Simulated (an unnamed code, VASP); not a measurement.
**One calculation of CaS, two programs**

```
Ca S
1.0
     0.00000    2.57648    2.57648
     2.57648    0.00000    2.57648
     2.57648    2.57648    0.00000
Ca S
1 1
Direct
  0.00000 0.00000 0.00000
  0.50000 0.50000 0.50000
```

Alike in both runs: functional LDA; k mesh 8 × 8 × 8; no spin polarisation.

The unnamed code relaxed the structure, and its values are those at the end. VASP's run is a single point on that final structure, the one shown.

|  | VASP | unnamed code |
| --- | --- | --- |
| version | VASP 6.6.1 | unnamed code |
| potentials or method | VASP PAW LDA potentials, release 64 (Ca_sv, S) | scalar-relativistic, plane waves, PAW |
| plane-wave cutoff (eV) | 520 | 420 |
| occupations | gaussian, width 0.01 eV | fixed |
| valence electrons in the cell | 16 | 16 |

The unnamed code gave:

* gap on the k mesh at the Fermi level (eV): 1.12
* least direct gap on the mesh (eV): 2.12
* pressure (GPa): 25.0

Q: What did VASP give for the same quantities?

A: gap on the k mesh at the Fermi level (eV): 1.10; least direct gap on the mesh (eV): 2.10; pressure (GPa): 25.6.

Caveats: so large a pressure means that the cell lies far from this level's equilibrium, or that cutoff or potentials fall short (VASP). LDA gaps usually lie below the measured ones, often by a third to a half. A k mesh can miss the band edges.

How long it took:

- unnamed code: 9.9 s of wall time on 1 thread (processor not recorded), started by `dft run input.yaml --threads 1 --pin off --max-ram 1228MiB --backend cpu --events-out ev --progress --plain --runs-dir out`.

Each time is that of a single run on a host shared with other jobs, which can slow it. The unnamed code's time covers its whole relaxation, of 6 steps. The unnamed code was a development build. These times show the scale of the cost.
